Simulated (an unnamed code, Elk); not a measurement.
## BaTiO₃ at several volumes, all electrons

```
Ba Ti O
1.0
     3.99980    0.00000    0.00000
     0.00000    3.99980    0.00000
     0.00000    0.00000    4.01800
Ba Ti O
1 1 3
Cartesian
  0.0000 0.0000 0.0000
  1.9999 1.9999 1.9367
  1.9999 1.9999 0.0643
  1.9999 0.0000 2.0693
  0.0000 1.9999 2.0693
```

Atom numbers follow the list: Ba1, Ti2, O3, O4, O5.

Conventional cell: a = 4.000 Å, b = 4.000 Å, c = 4.018 Å, α = 90.00°, β = 90.00°, γ = 90.00°. Ba (atom 1) is surrounded by 12 O at 2.79 to 2.88 Å. Ti (atom 2) has 6 O at 1.87 to 2.15 Å as nearest neighbours. O (atom 3) has 2 Ti at 1.87 to 2.15 Å as nearest neighbours. Around O (atom 4) lie 2 Ti at 2.00 Å.

The cell is COD entry 2100858, as deposited and not checked against the literature; nothing was relaxed.

No spin–orbit coupling, which matters for the heavy atoms here.

These are results of Elk 11.2.3 with local patches, DFT, PBE, all-electron APW+lo, Dirac cores, scalar-relativistic bands, not measurements.

Settings: a Γ-centred 6×6×6 k mesh, Fermi–Dirac smearing of 0.0544 eV, R·Kmax = 8 on the mean sphere radius, lmax = 10, no spin polarisation; local orbitals for empty d or f shells were added to the species files; the unnamed code's LAPW agrees with Elk's plain run of this crystal within 0.15 eV in the gap (where the two part, Elk's levels and gaps are left out).

Sphere radii are held at Ba 2.15, Ti 1.84, O 1.38 bohr in all runs.

```
             run  gap on the k mesh (eV)  sphere charge Ba1 (e)  sphere charge Ti2 (e)  sphere charge O3 (e)
V/V(cell) = 0.99                    1.85                 51.935                 19.001                 6.435
   V/V(cell) = 1                    1.83                 51.932                 18.994                 6.430
V/V(cell) = 1.02                    1.79                 51.925                 18.980                 6.422
V/V(cell) = 1.06                       ?                 51.914                 18.957                 6.406
```

What belongs in the row "V/V(cell) = 1.06", column "gap on the k mesh (eV)"?

1.70.

Wall times with 5 atoms in the input: unnamed code, 2.1 min on 2 threads of Arm Neoverse V1. The hosts were shared, so the times are rough. The unnamed code was a development build.
